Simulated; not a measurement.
All numbers below come from an electronic-structure code, DFT PBE, scalar-relativistic, plane waves, PAW. All cells share a 420 eV cutoff and Γ-centred k meshes spaced at most about 0.3 Å⁻¹ (2π included). No spin polarisation.

These are static total energies at zero pressure.

Two relaxed structures of GeBr4:

A.

```
CELL_PARAMETERS angstrom
11.22305 0.00000 0.00000
0.00000 7.35961 0.00000
-2.52963 0.00000 11.14095
ATOMIC_POSITIONS crystal
Ge 0.25166 0.06473 0.15221
Ge 0.25166 0.43527 0.65221
Ge 0.74834 0.56473 0.34779
Ge 0.74834 0.93527 0.84779
Br 0.41944 0.06164 0.31070
Br 0.41944 0.43836 0.81070
Br 0.70120 0.08419 0.00921
Br 0.58056 0.56164 0.18930
Br 0.80214 0.63858 0.89960
Br 0.58056 0.93836 0.68930
Br 0.09051 0.58041 0.70774
Br 0.19786 0.13858 0.60040
Br 0.70120 0.41581 0.50921
Br 0.19786 0.36142 0.10040
Br 0.80214 0.86142 0.39960
Br 0.90948 0.41959 0.29226
Br 0.09051 0.91959 0.20774
Br 0.90948 0.08041 0.79226
Br 0.29880 0.91581 0.99079
Br 0.29880 0.58419 0.49079
```

B.

```
CELL_PARAMETERS angstrom
12.40700 0.00000 0.00000
0.00000 12.40700 0.00000
0.00000 0.00000 12.40700
ATOMIC_POSITIONS crystal
Ge 0.13766 0.13766 0.13766
Ge 0.36234 0.86234 0.63766
Ge 0.63766 0.36234 0.86234
Ge 0.86234 0.63766 0.36234
Ge 0.86234 0.86234 0.86234
Ge 0.63766 0.13766 0.36234
Ge 0.36234 0.63766 0.13766
Ge 0.13766 0.36234 0.63766
Br 0.24488 0.24488 0.24488
Br 0.25512 0.75512 0.74488
Br 0.74488 0.25512 0.75512
Br 0.75512 0.74488 0.25512
Br 0.75512 0.75512 0.75512
Br 0.74488 0.24488 0.25512
Br 0.25512 0.74488 0.24488
Br 0.24488 0.25512 0.74488
Br 0.03963 0.02121 0.24476
Br 0.46037 0.97879 0.74476
Br 0.53963 0.47879 0.75524
Br 0.96037 0.52121 0.25524
Br 0.24476 0.03963 0.02121
Br 0.74476 0.46037 0.97879
Br 0.75524 0.53963 0.47879
Br 0.25524 0.96037 0.52121
Br 0.02121 0.24476 0.03963
Br 0.97879 0.74476 0.46037
Br 0.47879 0.75524 0.53963
Br 0.52121 0.25524 0.96037
Br 0.96037 0.97879 0.75524
Br 0.53963 0.02121 0.25524
Br 0.46037 0.52121 0.24476
Br 0.03963 0.47879 0.74476
Br 0.75524 0.96037 0.97879
Br 0.25524 0.53963 0.02121
Br 0.24476 0.46037 0.52121
Br 0.74476 0.03963 0.47879
Br 0.97879 0.75524 0.96037
Br 0.02121 0.25524 0.53963
Br 0.52121 0.24476 0.46037
Br 0.47879 0.74476 0.03963
```

Problem. Which is lower in energy, and by how much?

Solution. They are level within the accuracy (under 1 meV/atom apart). A has space group P2_1/c (No. 14), 46.0 Å³/atom and a gap of 2.92 eV on its mesh; B has space group Pa-3 (No. 205), 47.7 Å³/atom and a gap of 2.97 eV. In A, Ge is surrounded by 4 Br at 2.31 Å; Br on its first site has 1 Ge at 2.31 Å; around Br on its second site lies 1 Ge at 2.31 Å; 2 more sites not described. In B, Ge is surrounded by 4 Br at 2.30–2.31 Å; around Br on a site of symmetry 3 lies 1 Ge at 2.30 Å; Br on a site of symmetry 1 has 1 Ge at 2.31 Å. Origin: A, reached from a Materials Project cell; B, reached from a measured cell (COD).

No dispersion correction is applied, so the spacing and binding between layers, chains or molecules are poorly described (P2_1/c, Pa-3), and this can change margins and order among such cells. Kohn–Sham gaps at this level usually fall short of measured ones.
